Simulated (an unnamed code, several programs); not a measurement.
A 6-atom cell of CO2 from a published structure, relaxed with r2SCAN in the unnamed code (plane waves, PAW): the symmetry is I-42d (No. 122, tetragonal); conventional cell a = 3.910 Å, c = 5.935 Å, 7.56 Å³ an atom. C has 4 O at 1.39 Å; O has 2 C at 1.39 Å. The cell was then scaled with its shape and fractional coordinates held, which makes it stiffer than a relaxed compression. Spin-unpolarised calculation; the starting structure is a published one, and the numbers are computed.

```tsv
V (Å³/atom)	E (meV/atom)
7.106	27.17
7.333	6.43
7.559	0.00
8.013	22.05
```

(1) Pass a cubic E = c₀ + c₁u + c₂u² + c₃u³, with u = V − 7.503 Å³, through these points.

(2) Where is the minimum, and what bulk modulus follows?

(3) Predict the energy and the pressure at the withheld volume, 7.786 Å³.

## Answers

(1) c₀ = 0.38, c₁ = -13.628, c₂ = 124.450, c₃ = -28.2465 (meV and Å³).

(2) dE/du = 0 at u = +0.056, so V₀ = 7.56 Å³. B = V₀ d²E/dV² = 7.56 × (2c₂ + 6c₃u) = 7.56 × 239.440 = 1810 meV/Å³, and 1 meV/Å³ is 0.16022 GPa: 290 GPa. A third-order Birch-Murnaghan fit to all five points gives 7.56 Å³ and 287 GPa.

(3) With u = +0.283: E ≈ 5.85 meV and P = −dE/dV ≈ -8.01 GPa. The run gives 5.79 meV and, from its stress, -7.99 GPa.

Timing: 5 of the runs behind this (r2SCAN single point; inputs of 6 atoms) took 2.2 to 2.9 s of wall time each (median 2.7 s), on 2 threads of Intel Xeon 6975P-C (Granite Rapids). Launch command: `dft run input.yaml --threads 2 --pin off --max-ram 3686MiB --backend cpu --events-out ev --progress --plain --runs-dir out`. The hosts were shared with other jobs. The unnamed code was a development build.
